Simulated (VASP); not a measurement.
**Si19N23 (a cell with a defect): electric field gradients with PBE**

The system is Si19N23 (a cell with a defect).

```
CELL_PARAMETERS angstrom
7.59500 0.00000 0.00000
-3.79750 6.57746 0.00000
0.00000 0.00000 8.70690
ATOMIC_POSITIONS crystal
Si 0.76870 0.17440 0.08333
Si 0.76870 0.17440 0.41667
Si 0.76870 0.17440 0.75000
Si 0.59430 0.76870 0.25000
Si 0.59430 0.76870 0.58333
Si 0.59430 0.76870 0.91667
Si 0.82560 0.59430 0.08333
Si 0.82560 0.59430 0.41667
Si 0.82560 0.59430 0.75000
Si 0.23130 0.82560 0.25000
Si 0.23130 0.82560 0.58333
Si 0.23130 0.82560 0.91667
Si 0.40570 0.23130 0.08333
Si 0.40570 0.23130 0.41667
Si 0.40570 0.23130 0.75000
Si 0.17440 0.40570 0.25000
Si 0.17440 0.40570 0.58333
Si 0.17440 0.40570 0.91667
Si 0.02970 0.32950 0.08833
N 0.02970 0.32950 0.42167
N 0.02970 0.32950 0.75500
N 0.70020 0.02970 0.25500
N 0.70020 0.02970 0.58833
N 0.70020 0.02970 0.92167
N 0.67050 0.70020 0.08833
N 0.67050 0.70020 0.42167
N 0.67050 0.70020 0.75500
N 0.97030 0.67050 0.25500
N 0.97030 0.67050 0.58833
N 0.97030 0.67050 0.92167
N 0.29980 0.97030 0.08833
N 0.29980 0.97030 0.42167
N 0.29980 0.97030 0.75500
N 0.32950 0.29980 0.25500
N 0.32950 0.29980 0.58833
N 0.32950 0.29980 0.92167
N 0.33333 0.66667 0.07813
N 0.33333 0.66667 0.41147
N 0.33333 0.66667 0.74480
N 0.66667 0.33333 0.24480
N 0.66667 0.33333 0.57813
N 0.66667 0.33333 0.91147
```

```json
{
 "Program": "VASP 6.6.1",
 "Task": "electric field gradients",
 "Functional": "PBE",
 "Potentials or basis": "VASP PAW PBE potentials, release 64 (Si, N)",
 "Cutoff": "520 eV",
 "k mesh": "3 × 3 × 2",
 "Occupations": "fermi-dirac, width 0.01 eV",
 "Spin": "no spin polarisation",
 "Dipole correction": "no",
 "Charge": "-1",
 "Further INCAR settings": "LREAL = Auto; ALGO = Fast; EDIFF = 1e-08; NBANDS = 122; NELECT = 192.0"
}
```

| Quantity | Value |
| --- | --- |
| Largest force | 21.582 eV/Å |
| Band gap on the k mesh | 0.07 eV, indirect (least direct gap 0.10 eV) |

Forces on the atoms (eV/Å):
```
Si  -14.968  -9.132   0.897
Si   -1.096   1.604   1.216
Si   -1.085   1.645   1.645
Si   -2.053  -0.125   1.436
Si   -2.058  -0.364   1.400
Si   -2.060  -0.103   1.453
Si   -0.080  -2.405   1.461
Si   -0.504  -2.127   1.246
Si   -0.491  -2.149   1.604
Si    1.442  -1.464   1.485
Si    1.473  -1.469   1.420
Si    1.448  -1.390   1.425
Si    1.778   0.609   1.450
Si    2.037   0.749   1.173
Si    2.014   0.750   1.672
Si    9.388   6.700  18.242
Si    0.041   1.470   1.384
Si    7.055   5.303 -12.203
Si   -3.471   0.532  -3.797
N    -1.425  -1.748   0.235
N    -1.343  -1.641  -2.406
N    -0.093  -2.957  -0.194
N     0.550  -2.315  -1.032
N     0.045  -2.888  -1.826
N     2.184  -0.644  -1.044
N     2.213  -0.567  -0.957
N     2.205  -0.571  -1.114
N     1.364   1.982  -0.788
N     1.549   1.684  -1.042
N     1.422   2.001  -1.300
N    -0.613   2.051  -1.043
N    -0.664   2.097  -0.959
N    -0.656   2.090  -1.112
N    -1.289   0.551  -0.489
N    -2.085   0.535  -1.045
N    -1.266   0.502  -1.591
N     0.352   1.035  -1.330
N     0.021   0.058  -0.942
N    -0.039   0.009  -1.278
N    -0.682   0.058  -0.168
N     0.035   0.001  -1.154
N    -0.595   0.046  -2.027
```

Levels at points of the mesh, in eV from the valence-band top:
| k point | band 94 | band 95 | band 96 | band 97 | band 98 | band 99 |
| --- | --- | --- | --- | --- | --- | --- |
| (0.00, 0.00, 0.00) | -1.22 | -0.70 | 0.00 | 0.54 | 0.83 | 1.20 |
| (0.00, 0.00, 0.50) | -1.22 | -0.66 | -0.04 | 0.07 | 0.18 | 0.35 |

Electric field gradients, principal values (V/Å²):
```tsv
atom	Vxx	Vyy	Vzz
1 Si	26.672	84.315	-110.987
2 Si	-15.244	-42.473	57.718
3 Si	-16.276	-41.334	57.610
4 Si	-15.078	-42.710	57.787
5 Si	-15.997	-42.383	58.381
6 Si	-15.479	-40.948	56.427
7 Si	-16.238	-42.122	58.360
8 Si	-15.498	-41.593	57.092
9 Si	-15.554	-41.291	56.845
10 Si	-15.904	-42.528	58.432
11 Si	-15.827	-41.976	57.803
12 Si	-16.368	-42.233	58.601
13 Si	-15.790	-41.523	57.314
14 Si	-12.114	-42.022	54.136
15 Si	-16.582	-38.024	54.607
16 Si	28.308	101.023	-129.331
17 Si	-17.431	-42.360	59.791
18 Si	9.352	104.683	-114.035
19 Si	-38.064	-71.551	109.615
20 N	15.162	23.239	-38.401
21 N	16.900	21.476	-38.375
22 N	12.329	27.091	-39.420
23 N	14.639	29.160	-43.800
24 N	12.795	25.982	-38.777
25 N	14.283	30.290	-44.573
26 N	13.314	30.622	-43.935
27 N	13.280	30.745	-44.025
28 N	15.127	30.023	-45.150
29 N	14.520	30.043	-44.563
30 N	15.414	29.928	-45.342
31 N	14.211	30.422	-44.633
32 N	13.427	30.981	-44.408
33 N	13.441	31.044	-44.485
34 N	10.276	31.434	-41.710
35 N	14.437	29.513	-43.950
36 N	10.987	31.754	-42.741
37 N	-17.478	-23.258	40.737
38 N	-19.999	-25.535	45.535
39 N	-20.460	-25.341	45.801
40 N	-17.518	-28.844	46.362
41 N	-20.081	-25.445	45.525
42 N	-18.136	-27.431	45.568
```

It took 26 min on 1 thread of Intel(R) Xeon(R) Platinum 8488C (Sapphire Rapids), with other jobs on the host, peak memory 0.67 GiB.

Caveat: the cell carries a net charge on a neutralising background, which shifts energy and pressure; the cell is charged against a uniform background, so pressure and absolute levels hang on convention. A hybrid or GW would open this gap; PBE tends to underestimate it.
